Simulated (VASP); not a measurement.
# W7S16 (a cell with a defect) in VASP: notebook, part 2 of 2

VASP 6.6.1. Earlier steps stand in the parts before.

### Step 4. Single point, LDA, collinear spin, ferromagnetic start

INCAR

```
ALGO = Normal
EDIFF = 1E-5
ENCUT = 350
ISIF = 2
ISMEAR = 0
ISPIN = 2
ISYM = 0
LASPH = True
LCHARG = False
LMAXMIX = 4
LORBIT = 11
LREAL = Auto
LWAVE = False
MAGMOM = 0 0 0 0 0 0 0 0 0 0 0 0.17 0.17 0.17 0 0 0 0 0 0.17 0.17 0.17 0
NBANDS = 118
NELECT = 193.0
NELM = 120
NUPDOWN = 1
PREC = Accurate
SIGMA = 0.03
```

KPOINTS

```
k-points
0
Gamma
  3 3 2
```

POSCAR

```
W7S16                                   
1.0
    6.3064000000      0.0000000000      0.0000000000
   -3.1532000000      5.4615026064      0.0000000000
    0.0000000000      0.0000000000     12.3230000000
  W               S             
     7    16
Direct
     0.1784847115738082    0.8416737379415432    0.2502457161362994
     0.6600098367571672    0.3234720206063383    0.2493940743436946
     0.6603583500558956    0.8421265323248119    0.2510414894366313
     0.3338106797665763    0.1670102202257074    0.7502530962917999
     0.3337262463359387    0.6669467979246673    0.7502761375544034
     0.8337342674213045    0.1668899251568345    0.7502508597076526
     0.8336668548858484    0.6669556430630894    0.7501907523023292
     0.1670268830559422    0.3335673815046148    0.6233005289569868
     0.1669543026081813    0.8334163288582837    0.6233362032842434
     0.6672382448472586    0.3336737959500959    0.6233160033486409
     0.6669619914318322    0.8335058869773834    0.6232457321268586
     0.3379054416203273    0.1768393567516023    0.1255927256401022
     0.3342341112227949    0.6828586489248938    0.1213428739735121
     0.8280732664381035    0.1622380970768061    0.1235876401364251
     0.8330207828489165    0.6703935629182106    0.1265137374667379
     0.1671165954266301    0.3336468879492911    0.8771166259446366
     0.1669744778899360    0.8337764476547367    0.8771572765973098
     0.6671157983810549    0.3336114528924812    0.8771828701150629
     0.6670732732222253    0.8335272064341869    0.8770721477477051
     0.3321517587670947    0.1566643322092710    0.3784344658227413
     0.3369153652427476    0.6651438446143224    0.3743735801009250
     0.8258551725348896    0.1702458480883587    0.3774639427779446
     0.8327035876655161    0.6679060439524738    0.3739045201873500
```

Potentials or basis: VASP PAW LDA potentials, release 64 (W_sv, S).

Run with:

```console
> cat potpaw_LDA.64/W_sv/POTCAR potpaw_LDA.64/S/POTCAR > POTCAR
> mpirun -np 1 vasp_std > vasp.out
```

OUTCAR:

```text
EDIFF = 1E-5
   ENCUT = 350
   ISIF = 2
   ISMEAR = 0
   ISPIN = 2
   ISYM = 0
   LASPH = True
   LORBIT = 11
   LREAL = Auto
   NELECT = 193.0
   NELM = 120
   NUPDOWN = 1
   PREC = Accurate

 ion  position               nearest neighbor table
   1  0.178  0.842  0.250-  20 2.34  13 2.34  21 2.39  12 2.39  15 2.43  23 2.43   3 3.04   2 3.04
                             2 3.27   3 3.27
   2  0.660  0.323  0.249-  12 2.33  22 2.35  14 2.37  20 2.39  15 2.43  23 2.43   3 3.04   1 3.04
                             1 3.27   3 3.27
   3  0.660  0.842  0.251-  21 2.33  14 2.35  22 2.37  13 2.39  23 2.42  15 2.43   2 3.04   1 3.04
                             1 3.27   2 3.27
   4  0.334  0.167  0.750-  17 2.40  16 2.40  18 2.40   8 2.40  10 2.40   9 2.40   7 3.15   5 3.15
                             6 3.15   6 3.15   5 3.15   7 3.15
   5  0.334  0.667  0.750-  19 2.40  16 2.40   9 2.40  11 2.40   8 2.40  17 2.40   7 3.15   6 3.15
                             4 3.15   4 3.15   6 3.15   7 3.15
   6  0.834  0.167  0.750-  19 2.40  16 2.40  10 2.40   8 2.40  18 2.40  11 2.40   7 3.15   5 3.15
                             4 3.15   4 3.15   5 3.15   7 3.15
[... 2437 lines left out ...]
 -----------------------------------------------------------------------------
  energy-cutoff  :      350.00
  volume of cell :      424.43
      direct lattice vectors                 reciprocal lattice vectors
     6.306400000  0.000000000  0.000000000     0.158569073  0.091549897  0.000000000
    -3.153200000  5.461502606  0.000000000     0.000000000  0.183099794  0.000000000
     0.000000000  0.000000000 12.323000000     0.000000000  0.000000000  0.081149071

 POSITION                                       TOTAL-FORCE (eV/Angst)
 -----------------------------------------------------------------------------------
     -1.52837      4.59680      3.08378        -0.035263     -0.017714     -0.001222
      3.14231      1.76664      3.07328        -0.003593      0.045781     -0.006339
      1.50909      4.59928      3.09358         0.023992     -0.032025     -0.013879
      1.57853      0.91213      9.24537        -0.006911     -0.001534     -0.022193
      0.00159      3.64253      9.24565        -0.006599     -0.006520     -0.010472
      4.73162      0.91147      9.24534         0.003121      0.006266     -0.013867
[... 15 lines left out ...]
      4.67135      0.92980      4.65149        -0.059927     -0.031184     -0.106533
      3.14532      3.64777      4.60763         0.009013     -0.005442     -0.181462
 -----------------------------------------------------------------------------------
    total drift:                                0.002037     -0.002461     -0.005652

  FREE ENERGIE OF THE ION-ELECTRON SYSTEM (eV)
  ---------------------------------------------------
  free  energy   TOTEN  =      -195.5945882384 eV

  energy  without entropy=     -195.5926518478  energy(sigma->0) =     -195.59362004

 total charge

# of ion       s       p       d       tot
------------------------------------------
    1        2.349   6.342   3.356  12.047
    2        2.348   6.342   3.356  12.047
    3        2.348   6.342   3.357  12.047
    4        2.326   6.334   3.407  12.067
    5        2.326   6.334   3.408  12.067
    6        2.326   6.334   3.408  12.067
[... 15 lines left out ...]
   22        1.374   2.269   0.000   3.643
   23        1.363   2.312   0.000   3.676
--------------------------------------------------
tot         38.183  81.290  23.700 143.173

 magnetization (x)

# of ion       s       p       d       tot
------------------------------------------
    1        0.001   0.003   0.048   0.051
    2        0.001   0.003   0.051   0.055
    3        0.001   0.003   0.053   0.057
    4        0.001   0.001   0.044   0.046
    5        0.001   0.001   0.044   0.046
    6        0.001   0.001   0.045   0.046
[... 15 lines left out ...]
   22        0.001   0.051   0.000   0.052
   23        0.000   0.006   0.000   0.006
--------------------------------------------------
tot          0.014   0.343   0.323   0.679
```

Wall time 12 min (1 thread of Intel Xeon Platinum 8488C (Sapphire Rapids), shared host); peak memory 0.5 GiB.

Results:

```
Free energy                                           : -195.5946 eV
Largest force                                         : 0.195 eV/Å
Net moment                                            : 1.00 μB per cell
Site moments                                          : W +0.05, +0.06, +0.04; S +0.01, +0.00, +0.05 μB
Valence electrons inside the program's atomic spheres : W 12.05, 12.07; S 3.69, 3.64, 3.67, 3.68
```

Forces in eV/Å, atoms in the order of the input:
```
W   -0.035 -0.018 -0.001
W   -0.004  0.046 -0.006
W    0.024 -0.032 -0.014
W   -0.007 -0.002 -0.022
W   -0.007 -0.007 -0.010
W    0.003  0.006 -0.014
W    0.008 -0.006  0.006
S    0.003  0.002  0.195
S    0.000  0.007  0.174
S   -0.008  0.002  0.184
S    0.001  0.003  0.179
S    0.060 -0.033  0.117
S   -0.008  0.060  0.108
S   -0.046 -0.029  0.120
S    0.004 -0.004  0.189
S   -0.004 -0.001 -0.177
S   -0.002 -0.007 -0.180
S   -0.001  0.009 -0.173
S    0.004  0.002 -0.166
S    0.059 -0.021 -0.108
S    0.008  0.058 -0.112
S   -0.060 -0.031 -0.107
S    0.009 -0.005 -0.181
```

Caveat: the k mesh is coarse (spacing up to 0.38 Å⁻¹), so the values aren't converged; the cell is charged against a uniform background, so pressure and absolute levels hang on convention; the total moment is fixed, so each spin has its own Fermi level.

### Step 5. Single point, PBEsol, collinear spin, ferromagnetic start

Edit INCAR of step 4 so:

```diff
@@ -3,2 +3,3 @@
 ENCUT = 350
+GGA = PS
 ISIF = 2
```

KPOINTS

```
k-points
0
Gamma
  4 4 2
```

POSCAR is that of step 4.

Potentials or basis: VASP PAW PBE potentials, release 64 (W_sv, S).

Run with:

```console
> cat potpaw_PBE.64/W_sv/POTCAR potpaw_PBE.64/S/POTCAR > POTCAR
> mpirun -np 1 vasp_std > vasp.out
```

OUTCAR:

```text
EDIFF = 1E-5
   ENCUT = 350
   GGA = PS
   ISIF = 2
   ISMEAR = 0
   ISPIN = 2
   ISYM = 0
   LASPH = True
   LORBIT = 11
   LREAL = Auto
   NELECT = 193.0
   NELM = 120
   NUPDOWN = 1
   PREC = Accurate

 ion  position               nearest neighbor table
   1  0.178  0.842  0.250-  20 2.34  13 2.34  21 2.39  12 2.39  15 2.43  23 2.43   3 3.04   2 3.04
                             2 3.27   3 3.27
   2  0.660  0.323  0.249-  12 2.33  22 2.35  14 2.37  20 2.39  15 2.43  23 2.43   3 3.04   1 3.04
                             1 3.27   3 3.27
   3  0.660  0.842  0.251-  21 2.33  14 2.35  22 2.37  13 2.39  23 2.42  15 2.43   2 3.04   1 3.04
                             1 3.27   2 3.27
   4  0.334  0.167  0.750-  17 2.40  16 2.40  18 2.40   8 2.40  10 2.40   9 2.40   7 3.15   5 3.15
                             6 3.15   6 3.15   5 3.15   7 3.15
   5  0.334  0.667  0.750-  19 2.40  16 2.40   9 2.40  11 2.40   8 2.40  17 2.40   7 3.15   6 3.15
[... 4701 lines left out ...]
      4.67135      0.92980      4.65149         0.021855     -0.090366      0.013460
      3.14532      3.64777      4.60763         0.002111     -0.003013      0.005996
 -----------------------------------------------------------------------------------
    total drift:                                0.002079     -0.002478     -0.005819

  FREE ENERGIE OF THE ION-ELECTRON SYSTEM (eV)
  ---------------------------------------------------
  free  energy   TOTEN  =      -188.1775641087 eV

  energy  without entropy=     -188.1727045512  energy(sigma->0) =     -188.17513433

 total charge

# of ion       s       p       d       tot
------------------------------------------
    1        2.350   6.347   3.329  12.026
    2        2.350   6.346   3.329  12.024
    3        2.350   6.346   3.329  12.025
    4        2.325   6.337   3.382  12.044
    5        2.325   6.337   3.382  12.045
    6        2.325   6.338   3.382  12.045
[... 15 lines left out ...]
   22        1.370   2.263   0.000   3.633
   23        1.360   2.304   0.000   3.663
--------------------------------------------------
tot         38.108  81.232  23.517 142.857

 magnetization (x)

# of ion       s       p       d       tot
------------------------------------------
    1       -0.000   0.003   0.021   0.024
    2       -0.000   0.003   0.029   0.031
    3        0.000   0.003   0.030   0.033
    4        0.001   0.001   0.038   0.040
    5        0.001   0.001   0.038   0.040
    6        0.001   0.001   0.038   0.040
[... 15 lines left out ...]
   22        0.002   0.066   0.000   0.069
   23        0.000   0.009   0.000   0.010
--------------------------------------------------
tot          0.022   0.431   0.226   0.680
```

stdout:

```text
POSCAR found type information on POSCAR W S
 POSCAR found :  2 types and      23 ions
 scaLAPACK will be used
 -----------------------------------------------------------------------------
|                                                                             |
|                                                                             |
|     You enforced a specific xc type in the INCAR file but a different       |
|     I HOPE YOU KNOW WHAT YOU ARE DOING!                                     |
|                                                                             |
 -----------------------------------------------------------------------------

 LDA part: xc-table for (Slater+PW92), standard interpolation
 POSCAR, INCAR and KPOINTS ok, starting setup
 FFT: planning ... GRIDC
 FFT: planning ... GRID_SOFT
 FFT: planning ... GRID
 WAVECAR not read
 entering main loop
 the old and the new charge density differ
 old charge density:   194.00000 new  193.00000
    0.742E+01
```

Run time: 25 min. Hardware: 1 thread of Intel Xeon Platinum 8488C (Sapphire Rapids), shared host; peak memory 0.88 GiB.

What came out:

```
Free energy                                           : -188.1776 eV
Largest force                                         : 0.119 eV/Å
Net moment                                            : 1.00 μB per cell
Site moments                                          : W +0.02, +0.03, +0.04; S +0.01, +0.00, +0.06, +0.07, +0.05 μB
Valence electrons inside the program's atomic spheres : W 12.03, 12.02, 12.04, 12.05; S 3.68, 3.63, 3.66, 3.69, 3.64
```

Forces in eV/Å, atoms in the order of the input:
```
W    0.071  0.045  0.015
W   -0.016 -0.018 -0.116
W   -0.037 -0.009  0.084
W   -0.016  0.002 -0.022
W   -0.009 -0.017 -0.011
W    0.011  0.011 -0.013
W    0.008 -0.007  0.007
S    0.004  0.003  0.085
S    0.005  0.010  0.065
S   -0.010  0.000  0.079
S   -0.003  0.005  0.069
S   -0.065  0.002  0.021
S    0.039  0.056 -0.033
S   -0.043  0.080  0.002
S    0.000 -0.013  0.002
S   -0.003 -0.001 -0.067
S    0.002 -0.003 -0.072
S   -0.001  0.005 -0.063
S    0.001  0.002 -0.061
S    0.068  0.017  0.029
S   -0.031 -0.075 -0.020
S    0.022 -0.090  0.013
S    0.002 -0.003  0.006
```

Caveat: the cell is charged against a uniform background, so pressure and absolute levels hang on convention; the PAW data sets were made with another functional, which shifts forces and pressure a little; the total moment is fixed, so each spin has its own Fermi level. Spin-orbit coupling is left out, which matters for the levels of W.

### Step 6. Single point, PBEsol, collinear spin, ferromagnetic start

INCAR

```
ALGO = Normal
EDIFF = 1E-5
ENCUT = 350
GGA = PS
ISIF = 2
ISMEAR = 0
ISPIN = 2
ISYM = 0
LASPH = True
LCHARG = False
LMAXMIX = 4
LORBIT = 11
LREAL = Auto
LWAVE = False
MAGMOM = 0 0 0 0 0 0 0 0 0 0 0 0.5 0.5 0.5 0 0 0 0 0 0.5 0.5 0.5 0
NBANDS = 118
NELECT = 193.0
NELM = 120
NUPDOWN = 3
PREC = Accurate
SIGMA = 0.03
```

KPOINTS

```
k-points
0
Gamma
  3 3 2
```

POSCAR is that of step 5.

Potentials or basis: VASP PAW PBE potentials, release 64 (W_sv, S).

Run with:

```console
> cat potpaw_PBE.64/W_sv/POTCAR potpaw_PBE.64/S/POTCAR > POTCAR
> mpirun -np 1 vasp_std > vasp.out
```

Wall time 14 min (1 thread of Intel Xeon Platinum 8488C (Sapphire Rapids), shared host); peak memory 0.64 GiB.

It converged, with:

- Free energy: -187.7789 eV
- Largest force: 0.370 eV/Å
- Net moment: 3.00 μB per cell
- Site moments: W +0.16, +0.15, +0.08, +0.09; S +0.01, +0.17, +0.19, +0.21, +0.18 μB
- Valence electrons inside the program's atomic spheres: W 12.03, 12.04; S 3.68, 3.64, 3.63, 3.67

Forces on the atoms (eV/Å):
```
W   -0.159 -0.071  0.003
W   -0.026  0.177  0.010
W    0.144 -0.114 -0.033
W    0.006 -0.007 -0.019
W   -0.005  0.006 -0.014
W    0.000  0.004 -0.014
W    0.014 -0.006  0.006
S    0.002  0.004  0.034
S    0.008  0.011 -0.010
S   -0.011 -0.008  0.000
S   -0.012  0.007 -0.005
S   -0.295 -0.204 -0.012
S    0.307 -0.184 -0.029
S    0.021  0.368  0.027
S    0.002 -0.014  0.089
S   -0.004 -0.003 -0.015
S    0.004 -0.003  0.004
S   -0.003 -0.003  0.011
S   -0.008  0.007  0.019
S    0.016  0.367  0.041
S   -0.315 -0.174  0.005
S    0.315 -0.167 -0.017
S   -0.001  0.007 -0.079
```

Caveat: the k mesh is coarse (spacing up to 0.38 Å⁻¹), so the values aren't converged; the cell is charged against a uniform background, so pressure and absolute levels hang on convention; the PAW data sets were made with another functional, which shifts forces and pressure a little; the total moment is fixed, so each spin has its own Fermi level. Spin-orbit coupling is left out, which matters for the levels of W.

### Step 7. The runs side by side

```tsv
task	level	potentials or basis	fixed moment (μB)	cell	k mesh	mesh quality	moment (μB)	largest force (eV/Å)
relaxation of the atoms	PBEsol	VASP PAW PBE potentials, release 64 (W_sv, S)	1	atoms relaxed from: atoms moved at random, drawn with an rms of 0.05 Å	3 × 3 × 2	coarse	1.00	0.02
single point	PBEsol	VASP PAW PBE potentials, release 64 (W_sv, S)	-	as given	3 × 3 × 2	coarse	0.14	0.23
single point	LDA	VASP PAW LDA potentials, release 64 (W_sv, S)	1	as given	3 × 3 × 2	coarse	1.00	0.19
single point	PBEsol	VASP PAW PBE potentials, release 64 (W_sv, S)	1	as given	4 × 4 × 2	not flagged	1.00	0.12
single point	PBEsol	VASP PAW PBE potentials, release 64 (W_sv, S)	3	as given	3 × 3 × 2	coarse	3.00	0.37
```

Alike in all rows: spin collinear, ferromagnetic start; cutoff (eV) 350; smearing gaussian 0.03 eV.

Caveats: some runs use coarse meshes; the cell is charged against a uniform background, so pressure and absolute levels hang on convention; the PAW data sets were made with another functional, which shifts forces and pressure a little (some runs); the total moment is fixed, so each spin has its own Fermi level (some runs).

Absolute energies hang on the potentials; compare differences alone.
